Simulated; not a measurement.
Crystal: PtS.

```
Pt S
1.0
     3.49446    0.00000    0.00000
     0.00000    3.49446    0.00000
     0.00000    0.00000    6.11629
Pt S
2 2
Direct
  0.00000 0.50000 0.00000
  0.50000 0.00000 0.50000
  0.00000 0.00000 0.25000
  0.00000 0.00000 0.75000
```

The cell comes from a database or a generator and needn't be the stable form of this composition.

Base run:

- Program: an electronic-structure code
- Functional: PBEsol
- Potentials or basis: all-electron LAPW, non-relativistic
- Cutoff: 281 eV (chosen from the basis error)
- Basis error allowed: 0.002 eV/atom
- k mesh: 8 × 8 × 5
- Occupations: fermi-dirac, width 0.05 eV
- Spin: no spin polarisation

Its results: pressure 13.4 GPa.

Q: The run is repeated on the same cell with these changes: potentials or basis from all-electron LAPW, non-relativistic to all-electron LAPW, scalar-relativistic. What comes out?

A: Pressure -3.0 GPa.

Caveats: relativity is left out, which matters for the heavier elements (some runs).

Timing: of two timed runs behind this (PBEsol band structure; inputs of 4 atoms), the shorter took 76 s of wall time and the longer 78 s, on 2 threads of Intel Xeon at 2.5 GHz (Skylake/Cascade Lake). The hosts were shared with other jobs. The program was a development build.
